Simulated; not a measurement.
A run of the program:

Contents of input.yaml:

```yaml
crystal:
  lattice:
    - [-2.0035, 2.0035, 4.816]
    - [2.0035, -2.0035, 4.816]
    - [2.0035, 2.0035, -4.816]
  atoms:
    - { symbol: La, position: [0.0, 0.0, 0.0] }
    - { symbol: Ni, position: [0.25, 0.75, 0.5], spin: 1.0 }
    - { symbol: Ni, position: [0.75, 0.25, 0.5], spin: 1.0 }
    - { symbol: P, position: [0.624, 0.624, 0.0] }
    - { symbol: P, position: [0.376, 0.376, 0.0] }
hamiltonian:
  xc: pbe
  pseudopotentials: { kind: paw }
magnetization:
  spin_polarized: true
kpoints:
  mp_grid: { grid: [9, 9, 9] }
scf:
  occupations: { method: fermi_dirac, width: 0.05 }
output:
  forces: true
  stress: true
  eigenvalues: true
```

Potentials or basis: built-in PAW.

Launch:

```sh
$ dft run input.yaml --threads 2 --pin off --max-ram 5632MiB --backend cpu --events-out ev --progress --plain --runs-dir out
```

Hardware: 2 threads of Arm Neoverse V2 (shared host).

**Question.** How long does it take, and how much memory?

**Answer.** It took 24 s on 2 threads of Arm Neoverse V2 (shared host), peak memory 0.64 GiB. Counts: scf iterations 14, plane waves 1493, k points 75, bands 36.
